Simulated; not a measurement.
LaBr3: Quadrupolar parameters

The cell is a structure deposited in the COD, its atoms then relaxed with PBE in this cell.

Space group P6_3/m (No. 176); a = 7.9648, c = 4.5119 Å, γ = 120.00°.

| site | Wyckoff | site symmetry | x | y | z |
| --- | --- | --- | --- | --- | --- |
| La | 2c | -6.. | 0.3333 | 0.6667 | 0.2500 |
| Br | 6h | m.. | 0.3838 | 0.2980 | 0.2500 |

One atom of each set is listed.

Level of theory: DFT, PBE, plane waves and PAW, scalar-relativistic, 420 eV cutoff, Γ-centred 4×4×6 k-points, Fermi–Dirac smearing 0.02 eV.

Conventions: |V_zz| ≥ |V_yy| ≥ |V_xx|, η = (V_xx − V_yy)/V_zz, C_Q = eQV_zz/h.

¹³⁹La: I = 7/2, Q = 206.0 mb; ⁷⁹Br: I = 3/2, Q = 308.7 mb. Quadrupole moments are those of Pyykkö's year-2017 table.

Q: What field gradients does the calculation give at each kind of site?

A: 

```
site  atoms          first shell  V_zz (10²¹ V/m²)     η  C_Q (MHz)
  La      2  9 Br at 3.10–3.16 Å             -3.28  0.00      -16.3
  Br      6  3 La at 3.10–3.16 Å             -8.82  0.61      -65.8
```

An axis of threefold or higher order runs through La, so V_zz lies along it and η is zero. At Br V_zz stands upright on the plane through its three neighbours (within 8°).

Without spin–orbit coupling (the program notes it for La) the gradients can shift by some per cent, and by up to a factor of two, as the program warns.

The relaxation (2 steps) took 19 s of wall time (19 s of CPU time) and 0.56 GiB at its peak, on 1 thread of Arm Neoverse V2 (aarch64; 8 cores open to the job, memory cap 2.5 GiB, no GPU), a shared host with a load of 0.3 a core.
